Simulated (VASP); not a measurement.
Runs of VASP 6.6.1 on NiO. Symmetry: Fm-3m, No. 225, cubic system. The conventional cell has a = 4.183 Å, b = 4.183 Å, c = 4.183 Å, α = 90.00°, β = 90.00°, γ = 90.00°. Ni (site symmetry m-3m) is surrounded by 6 O at 2.09 Å. Around O (site symmetry m-3m) lie 6 Ni at 2.09 Å. 

| level | spin | U | fixed moment (μB) | gap on the mesh (eV) | pressure (GPa) | moment (μB) |
| --- | --- | --- | --- | --- | --- | --- |
| LDA+U | collinear, zero start | Ni d U = 8 eV | - | none | -33.3 | 0.00 |
| LDA+U | collinear, ferromagnetic start | Ni d U = 8 eV | 4 | - | 62.8 | 4.00 |
| LDA+U | collinear, random start | Ni d U = 8 eV | - | (a) | -19.8 | 2.00 |
| LDA+U | off | Ni d U = 8 eV | - | none | -33.2 | - |
| LDA | collinear, ferromagnetic start | - | 3 | - | (b) | 3.00 |
| LDA | collinear, random start | - | - | none | -20.0 | 0.73 |
| LDA | collinear, ferromagnetic start | - | - | none | -20.4 | 0.73 |

Alike in all rows: task single point; potentials or basis VASP PAW LDA potentials, release 64 (Ni, O); cell as given; k mesh 8 × 8 × 8; cutoff (eV) 520; smearing gaussian 0.05 eV.

**Question.** Fill in the values left out.

**Answer.** (a) 2.75; (b) 16.2.

Caveats: a cell with one magnetic atom can't hold antiferromagnetic order, which such compounds often take (some runs); the pressure on the cell as given is tens of GPa (some runs); the moment is held away from its start (some runs); the total moment is fixed, so each spin has its own Fermi level (some runs); so large a pressure means that the cell lies far from this level's equilibrium, or that cutoff or potentials fall short (some runs); semilocal functionals often make such compounds metallic where correlation or magnetic order opens a gap, which also shifts bond lengths (some runs); U without spin polarisation on a metal has little footing (some runs).

A k mesh can miss the band edges.

A gap of «none» marks a metal or a gap under the smearing width.

Wall times with 2 atoms in the input: LDA single point (3 runs), 9.4 to 13 s each; LDA+U single point (4 runs), 6.4 to 16 s each. They ran on one MPI rank of Intel Xeon Platinum 8488C (Sapphire Rapids). Launch command: `mpirun -np 1 vasp_std > vasp.out`. The times give a sense of scale, and aren't a controlled comparison. The hosts were shared, so the times are rough.
